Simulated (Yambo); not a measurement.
BaO in Yambo: convergence with bands in self energy

The system is BaO.

```
CELL_PARAMETERS angstrom
0.00000 2.75000 2.75000
2.75000 0.00000 2.75000
2.75000 2.75000 0.00000
ATOMIC_POSITIONS crystal
Ba 0.00000 0.00000 0.00000
O 0.50000 0.50000 0.50000
```

| Quantity | Value |
| --- | --- |
| Program | Yambo 5.3.0 |
| Task | G0W0 quasiparticle levels |
| Functional | PBEsol |
| Potentials or basis | PseudoDojo 0.4.1 SR PBEsol standard |
| Cutoff | 1143 eV |
| Density cutoff | 4572 eV |
| k mesh | 6 × 6 × 6 |
| Occupations | fixed |
| Spin | no spin polarisation |
| k mesh of the self-consistent run | 8 × 8 × 8 |
| Random integration of the Coulomb term | yes |
| Direction of the field or of q to 0 | x + y + z |
| Broadening | 0.1 eV |
| States corrected | Γ and the k points of the band edges |
| Frequency dependence of W | plasmon pole |
| Terminator of the band sum in the self-energy | none |
| Quasiparticle equation | linearised (Newton) |
| Imaginary frequency of the plasmon-pole fit | 27.2114 eV |
| Bands in the response | 208 |
| Bands in the self-energy | 28 |
| Cutoff of the response matrix | 12 Ry |
| Cutoff of exchange and Vxc | 84 Ry |
| Bands corrected (first, last) | [6, 10] |

These are the settings of the first run; the series varies bands in self energy, with any setting tied to it.

```tsv
bands in self energy	quasiparticle gap at the points computed (eV)
28	2.638
48	2.800
88	2.960
208	3.109
```

Not settled before the last step: the quasiparticle gap at the points computed (to 0.05 eV). The tightest run that finished is the yardstick and may itself not be fully converged.

Caveat, for the tightest run too: this release of the barium file is off; this version prints the column dSc/dw multiplied by 27.2; spin-orbit coupling is left out, which moves the levels of the heavy elements.

Timing: 4 timed runs behind this (inputs of 2 atoms) took 90 s to 28 min of wall time each, on one thread of Intel Xeon 6975P-C (Granite Rapids). The hosts were shared, so the times are rough. The ground-state runs before Yambo's aren't counted.
